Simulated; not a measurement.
MgI2:

```
CELL_PARAMETERS angstrom
4.14000 0.00000 0.00000
-2.07000 3.58535 0.00000
0.00000 0.00000 6.88000
ATOMIC_POSITIONS crystal
I 0.66667 0.33333 0.75000
I 0.33333 0.66667 0.25000
Mg 0.00000 0.00000 0.00000
```

```yaml
Program: an electronic-structure code
Task: relaxation of cell and atoms
Functional: PBE
Potentials_or_basis: built-in PAW
Cutoff: "420 eV (not typed: the program's choice for these potentials)"
k_mesh: 8 × 8 × 4
Occupations: fermi-dirac, width 0.05 eV
Spin: no spin polarisation
```

At the start: volume 34.04 Å³/atom.

Q: Where does the relaxation end?

A: It ends after 11 steps and the volume is 40.16 Å³/atom (+18.0 %); space group P-3m1 (No. 164, to 0.05 Å).

Step by step:
```csv
step,energy change (eV),largest force (eV/Å),volume (Å³)
1,0.0000,0.2454,102.12
2,-0.0157,0.3623,111.61
3,-0.0456,0.0561,110.22
4,-0.0520,0.0195,113.41
5,-0.0551,0.0105,117.12
6,-0.0551,0.0001,116.94
7,-0.0570,0.0002,116.94
8,-0.0573,0.0014,118.13
9,-0.0575,0.0016,119.89
10,-0.0575,0.0008,120.49
11,-0.0577,0.0009,120.49
```

Final structure:
```
I Mg
1.0
     4.20656    0.00000    0.00000
    -2.10328    3.64299    0.00000
     0.00000    0.00000    7.86285
I Mg
2 1
Direct
  0.66667 0.33333 0.78721
  0.33333 0.66667 0.21279
  0.00000 0.00000 0.00000
```

Caveat: the volume moved by over 15 %; the plane-wave basis is chosen anew once the cell has moved, so the energies of steps on either side of that aren't comparable; this functional lacks dispersion, which binds the layers, so the pressure and a relaxed spacing across them are unreliable, and here the layers came unbound.

Run time: the PBE cell relaxation behind this (3 atoms in its input) took 29 s on 2 threads of Arm Neoverse V2, with a peak memory of 0.43 GiB. The command was `dft run input.yaml --threads 2 --pin off --max-ram 5632MiB --backend cpu --events-out ev --progress --plain --runs-dir out`. The host was shared with other jobs. The program was a development build.
